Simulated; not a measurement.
# A plane-wave run on CaSnO₃

Input file of the program:

```yaml
crystal:
  lattice:
    - [0.0, 3.936562, 3.936562]
    - [3.936562, 0.0, 3.936562]
    - [3.936562, 3.936562, 0.0]
  atoms:
    - { symbol: Ca, position: [0.0, 0.0, 0.0] }
    - { symbol: O, position: [0.0, 0.0, 0.5] }
    - { symbol: O, position: [0.5, 0.5, 0.0] }
    - { symbol: O, position: [0.5, 0.0, 0.0] }
    - { symbol: O, position: [0.0, 0.5, 0.5] }
    - { symbol: O, position: [0.5, 0.0, 0.5] }
    - { symbol: O, position: [0.0, 0.5, 0.0] }
    - { symbol: Ca, position: [0.5, 0.5, 0.5] }
    - { symbol: Sn, position: [0.25, 0.25, 0.25] }
    - { symbol: Sn, position: [0.75, 0.75, 0.75] }
  symmetry: { tolerance: 0.0003 }
kpoints:
  mp_grid: { grid: [6, 6, 6], shift: [0, 0, 0] }
  band_path:
    path:
      - [0.0, 0.0, 0.0]
      - [0.5, 0.0, 0.5]
      - [0.5, 0.5, 1.0]
      - [0.0, 0.0, 0.0]
      - [1.0, 1.0, 1.0]
      - [0.5, 0.0, 0.5]
      - [1.0, 1.0, 1.0]
      - [0.5, 0.5, 1.0]
    npoints: 8
magnetization:
  spin_polarized: false
scf:
  occupations: { method: fermi_dirac }
  lower_state_search: "off"
  max_iter: 200
hamiltonian:
  pseudopotentials: { kind: paw }
  xc: pbe
basis:
  ecutwfc: 420
  fft_grid_basis: typed
output:
  forces: true
  stress: true
  eigenvalues: true
  bader: true
  populations: true
  elf: true
  write_potential: true
  volumetric_format: npy
  dos:
    e_range: [-12, 8]
    de: 0.05
    projected: { site_lists: { Ca: [Ca], O: [O], Sn: [Sn] } }
checkpoint:
  read: saved_state
```

The run starts from an earlier solution of this cell. 

Excerpt of what it printed:

```
Pseudopotentials: kind: paw
Pseudopotential: Ca, paw, valence charge 10, recommended cutoff 420 eV (normal), Ca.paw
Pseudopotential: O, paw, valence charge 6, recommended cutoff 420 eV (normal), O.paw
Pseudopotential: Sn, paw, valence charge 14, recommended cutoff 420 eV (normal), Sn.paw
Functional definition: PBE
  exchange = pbe_x(kappa = kappa, mu = beta*pi^2/3)
  correlation = pbe_c(beta = beta)
Crystal: 10 atoms, lattice volume = 122.006 Å³
Basis set: ecut = 420 eV, 2421 PW (Γ), exchange–correlation on 80×80×80 points (8 copies of the dense FFT grid, shifted against one another)
Bands: 52, of which v1, the nominal top of the filled ones, is band 42 counted from 1 (41 counted from 0)
Symmetry: 96 space group operations
Space group: Pm-3m (ITA 221), of the structure as read, at distance tolerance 1.5e-3 Å
k-points: 16 of 216
Initial density: read from a saved state, or passed on in memory by an earlier SCF of this step, an earlier step, the calling program or the single point that the run made first
Functional: x = pbe(κ = 0.804, μ = 0.2195), c = pbe(β = 0.0667)
SCF iter   1: F=—  Δρ=5.54e-4  dr2=9.62e-5
SCF iter   2: F=—  Δρ=2.78e-4  dr2=2.13e-5
SCF iter   3: F=—  Δρ=8.97e-5  dr2=3.96e-6
SCF iter   4: F=—  Δρ=1.67e-5  dr2=1.51e-7
SCF iter   5: F=-19091.7618 eV  Δρ=4.17e-6  dr2=6.08e-9
Free energy (F): -19091.7618 eV
Harris-Foulkes:  -19091.7618 eV  (|F-HF|=4.49e-8)
Internal energy: -19091.7618 eV  (E = F + TS)
E sigma→0 (E₀):  -19091.7618 eV
Entropy (-TS):    0.0000 eV (-0.000 meV/atom)
Fermi energy:    11.3167 eV
--- Per-component energies (eV) ---
  E_band       = -266.6739
  E_kinetic    = 2005.6512
  E_local      = -4744.7659  (includes V_loc(G=0)·N_el)
  E_nonlocal   = 359.4428
  E_hartree    = 2157.3538
  E_xc         = -1483.2888
  E_vxc        = -1103.3289  (∫ρ·V_xc dr)
  E_paw        = -10967.6371  (= ΣΔE_a)
  E_vpaw       = -1098.3932  (= ΣTr[D̂ρ^β])
  E_aug_tail   = 0.0146  (compensation charges beyond the density's cutoff)
  E_ewald      = -6418.5323
  E_smearing   =  0.0000  (= −TS)
--- Stress (GPa, compression-positive) ---
       17.5003       0.0000       0.0000
        0.0000      17.5003       0.0000
        0.0000       0.0000      17.5003
  P = ⅓ Tr σ = 17.5003 GPa (175.003 kbar)
--- Löwdin populations: 10 sites ---
  site symbol       q [e]
     0     Ca      8.2257
     1      O      6.9935
     2      O      6.9935
     3      O      6.9935
     4      O      6.9935
     5      O      6.9935
     6      O      6.9935
     7     Ca      8.2257
     8     Sn     12.3654
     9     Sn     12.3654
  spilling = 0.0102 (of n_electrons = 84.0000)
--- Bader charges: 10 sites ---
  site symbol  charge [e]  shift [e]
     0     Ca      1.6014     0.0000
     1      O     -1.3945     0.0074
     2      O     -1.3945     0.0074
     3      O     -1.3945     0.0074
     4      O     -1.3945     0.0074
     5      O     -1.3945     0.0074
     6      O     -1.3945     0.0074
     7     Ca      1.6014     0.0000
     8     Sn      2.5821     0.0222
     9     Sn      2.5821     0.0222
```

Origin: a database entry at a rescaled volume. Caveats: atoms or cell far from equilibrium.

The run behind this (10 atoms in its input) took 64 s on one thread (processor not recorded). The program was a development build.
